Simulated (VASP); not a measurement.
# FeNi (Tetrataenite) (P4/mmm) in VASP: further runs, part 2 of 2

VASP 6.6.1.

## Step 4: Single point, PBE, collinear spin, ferromagnetic start

INCAR reads:

```
SYSTEM = FeNi
PREC = Accurate
ENCUT = 460
EDIFF = 1E-4
ISMEAR = 0
SIGMA = 0.15
LREAL = .False.
LASPH = .True.
NELM = 100
ALGO = Normal
ISIF = 2
LWAVE = .False.
LCHARG = .False.
ISPIN = 2
MAGMOM = 1 3
LORBIT = 11
LMAXMIX = 4
GGA = PE
NBANDS = 20
ADDGRID = .False.
```

KPOINTS reads:

```
Automatic mesh
0
Gamma
  8 8 6
  0 0 0
```

POSCAR reads:

```
FeNi
1.0
    2.5330000000      0.0000000000      0.0000000000
    0.0000000000      2.5330000000      0.0000000000
    0.0000000000      0.0000000000      3.5820000000
Ni Fe
1 1
Direct
    0.5000000000      0.5000000000      0.5000000000
    0.0000000000      0.0000000000      0.0000000000
```

Potentials or basis: VASP PAW PBE potentials, release 64 (Ni, Fe).

Run with:

```
cat potpaw_PBE.64/Ni/POTCAR potpaw_PBE.64/Fe/POTCAR > POTCAR
mpirun -np 1 vasp_std > vasp.out
```

OUTCAR:

```text
SYSTEM = FeNi
   PREC = Accurate
   ENCUT = 460
   EDIFF = 1E-4
   ISMEAR = 0
   LREAL = .False.
   LASPH = .True.
   NELM = 100
   ISIF = 2
   ISPIN = 2
   LORBIT = 11
   GGA = PE

 Found     60 irreducible k-points:

 Following reciprocal coordinates:
            Coordinates               Weight
  0.000000  0.000000  0.000000      1.000000
  0.125000  0.000000  0.000000      4.000000
  0.250000  0.000000  0.000000      4.000000
  0.375000  0.000000  0.000000      4.000000
  0.500000  0.000000  0.000000      2.000000
  0.125000  0.125000  0.000000      4.000000
   k-points           NKPTS =     60   k-points in BZ     NKDIM =     60   number of bands    NBANDS=     20
   number of dos      NEDOS =    301   number of ions     NIONS =      2
   total plane-waves  NPLWV =   9072
   dimension x,y,z NGX =    18 NGY =   18 NGZ =   28
   dimension x,y,z NGXF=    36 NGYF=   36 NGZF=   56
   ions per type =               1   1
   NGX,Y,Z   is equivalent  to a cutoff of  11.81, 11.81, 13.00 a.u.
   NGXF,Y,Z  is equivalent  to a cutoff of  23.63, 23.63, 25.99 a.u.
 SYSTEM =  FeNi
   PREC   = accura    normal or accurate (medium, high low for compatibility)
   ISTART =      0    job   : 0-new  1-cont  2-samecut
   ICHARG =      2    charge: 1-file 2-atom 10-const
   ISPIN  =      2    spin polarized calculation?
   LNONCOLLINEAR =      F non collinear calculations
   LSORBIT =      F    spin-orbit coupling
   LASPH  =      T    aspherical Exc in radial PAW
   ENCUT  =  460.0 eV  33.81 Ry    5.81 a.u.   4.43  4.43  6.26*2*pi/ulx,y,z
   NELM   =    100;   NELMIN=  2; NELMDL= -5     # of ELM steps
   EDIFF  = 0.1E-03   stopping-criterion for ELM
   LREAL  =      F    real-space projection
   EDIFFG = 0.1E-02   stopping-criterion for IOM
   NSW    =      0    number of steps for IOM
   IBRION =     -1    ionic relax: 0-MD 1-quasi-New 2-CG
   NFREE  =      0    steps in history (QN), initial steepest desc. (CG)
   ISIF   =      2    stress and relaxation
   ISYM   =      2    0-nonsym 1-usesym 2-fastsym
   POTIM  = 0.5000    time-step for ionic-motion
   TEBEG  =    0.0;   TEEND  =   0.0 temperature during run
   PSTRESS=    0.0 pullay stress
   NELECT =      18.0000    total number of electrons
   NUPDOWN=      -1.0000    fix difference up-down
[... 33 lines left out ...]
  free energy    TOTEN  =       -13.85443554 eV

  energy without entropy =      -13.84068881  energy(sigma->0) =      -13.84756218

 E-fermi :   7.2972     XC(G=0): -12.9885

 val. band max:        7.2655846969   @ k =   0.3750   0.3750   0.0000
 cond. band min:       7.3367423640   @ k =   0.2500   0.2500   0.1667
 fundamental gap:      0.0711576671
 Fermi energy:         7.2971662142

 spin component 1

 k-point     1 :       0.0000    0.0000    0.0000
  band No.  band energies     occupation
      1      -1.3610      1.00000
      2       2.3583      1.00000
      3       3.0031      1.00000
      4       4.7934      1.00000
      5       4.7934      1.00000
      6       4.8273      1.00000
[... 127 lines left out ...]
     19      30.3068      0.00000
     20      31.2197      0.00000

 [... further k-points ...]

 spin component 2

 k-point     1 :       0.0000    0.0000    0.0000
  band No.  band energies     occupation
      1      -1.2614      1.00000
      2       3.5319      1.00000
      3       4.2211      1.00000
      4       6.0595      1.00000
      5       6.0596      1.00000
      6       6.5012      1.00000
[... 127 lines left out ...]
     19      30.7471      0.00000
     20      31.2494      0.00000

 [... further k-points ...]

------------------------ aborting loop because EDIFF is reached ----------------------------------------

  FORCE on cell =-STRESS in cart. coord.  units (eV):
  Direction    XX          YY          ZZ          XY          YZ          ZX
  --------------------------------------------------------------------------------------
  -------------------------------------------------------------------------------------
  Total       -0.5059037     -0.5059037     -0.4718781      0.0000000      0.0000000      0.0000000
  in kB      -35.2681369    -35.2681369    -32.8961017      0.0000000      0.0000000      0.0000000
  external PRESSURE =     -34.4774585 kB  Pullay stress =       0.0000000 kB

 VOLUME and BASIS-vectors are now :
 -----------------------------------------------------------------------------
  energy-cutoff  :      460.00
  volume of cell :       22.98
      direct lattice vectors                 reciprocal lattice vectors
     2.533000000  0.000000000  0.000000000     0.394788788  0.000000000  0.000000000
     0.000000000  2.533000000  0.000000000     0.000000000  0.394788788  0.000000000
     0.000000000  0.000000000  3.582000000     0.000000000  0.000000000  0.279173646

 POSITION                                       TOTAL-FORCE (eV/Angst)
 -----------------------------------------------------------------------------------
      1.26650      1.26650      1.79100         0.000000      0.000000      0.000000
      0.00000      0.00000      0.00000         0.000000      0.000000      0.000000
 -----------------------------------------------------------------------------------
    total drift:                                0.000000     -0.000000     -0.000000

  FREE ENERGIE OF THE ION-ELECTRON SYSTEM (eV)
  ---------------------------------------------------
  free  energy   TOTEN  =       -13.8544355420 eV

  energy  without entropy=      -13.8406888124  energy(sigma->0) =      -13.84756218

 total charge

# of ion       s       p       d       tot
------------------------------------------
    1        0.508   0.514   8.300   9.321
    2        0.467   0.490   6.171   7.128
--------------------------------------------------
tot          0.974   1.003  14.472  16.449

 magnetization (x)

# of ion       s       p       d       tot
------------------------------------------
    1       -0.027  -0.059   0.744   0.657
    2        0.003  -0.017   2.716   2.701
--------------------------------------------------
tot         -0.025  -0.077   3.460   3.358
```

OSZICAR:

```text
N       E                     dE             d eps       ncg     rms          rms(c)
DAV:   1     0.792843828738E+02    0.79284E+02   -0.78358E+03  5264   0.113E+03
DAV:   2    -0.117606451251E+02   -0.91045E+02   -0.81598E+02  4864   0.205E+02
DAV:   3    -0.158248544552E+02   -0.40642E+01   -0.38994E+01  5416   0.533E+01
DAV:   4    -0.158666030783E+02   -0.41749E-01   -0.41726E-01  5468   0.493E+00
DAV:   5    -0.158676600593E+02   -0.10570E-02   -0.10569E-02  5336   0.780E-01    0.147E+01
DAV:   6    -0.142875352565E+02    0.15801E+01   -0.79709E+00  5352   0.575E+01    0.977E+00
DAV:   7    -0.141684215927E+02    0.11911E+00   -0.22209E+00  5872   0.346E+01    0.884E+00
DAV:   8    -0.139091234243E+02    0.25930E+00   -0.13046E+00  6252   0.269E+01    0.460E+00
DAV:   9    -0.138661657980E+02    0.42958E-01   -0.98786E-02  7316   0.704E+00    0.176E+00
DAV:  10    -0.138544021829E+02    0.11764E-01   -0.92053E-03  7496   0.196E+00    0.521E-01
DAV:  11    -0.138544304572E+02   -0.28274E-04   -0.12469E-03  6244   0.444E-01    0.147E-01
DAV:  12    -0.138544355420E+02   -0.50848E-05   -0.12965E-04  3272   0.254E-01
   1 F= -.13854436E+02 E0= -.13847562E+02  d E =-.137467E-01  mag=     3.3472
```

It took 24 s on 1 thread of Intel Xeon 6975P-C (Granite Rapids), shared host; peak memory 0.16 GiB.

The run converged, but some of its settings lie outside the range that counts as converged, so its numbers aren't taken as properties of the crystal.

What came out:

```
Free energy                                           : -13.8544 eV
Pressure                                              : -3.4 GPa
Band gap on the k mesh                                : none (metal or under the smearing width)
Net moment                                            : 3.35 μB per cell
Site moments                                          : Ni +0.66; Fe +2.70 μB
Valence electrons inside the program's atomic spheres : Ni 9.32; Fe 7.13
```

## Step 5: Single point, PBE, collinear spin, ferromagnetic start

INCAR is that of step 4.

KPOINTS is that of step 4.

POSCAR reads:

```
FeNi
1.0
    2.5330000000      0.0000000000      0.0000000000
    0.0000000000      2.5330000000      0.0000000000
    0.0000000000      0.0000000000      3.5820000000
Ni Fe
1 1
Direct
    0.5339710000      0.5117440000      0.5320560000
   -0.0338950000     -0.0032900000      0.0206200000
```

Run with:

```
cat potpaw_PBE.64/Ni/POTCAR potpaw_PBE.64/Fe/POTCAR > POTCAR
mpirun -np 1 vasp_std > vasp.out
```

Wall time 58 s (1 thread of Intel Xeon 6975P-C (Granite Rapids), shared host); peak memory 0.23 GiB.

The run converged, but some of its settings lie outside the range that counts as converged, so its numbers aren't taken as properties of the crystal.

Results:

```yaml
Free_energy: -13.7818 eV
Pressure: -1.8 GPa
Largest_force: 0.817 eV/Å
Band_gap_on_the_k_mesh: none (metal or under the smearing width)
Net_moment: 3.33 μB per cell
Site_moments: Ni +0.66; Fe +2.69 μB
Valence_electrons_inside_the_program's_atomic_spheres: Ni 9.33; Fe 7.14
```
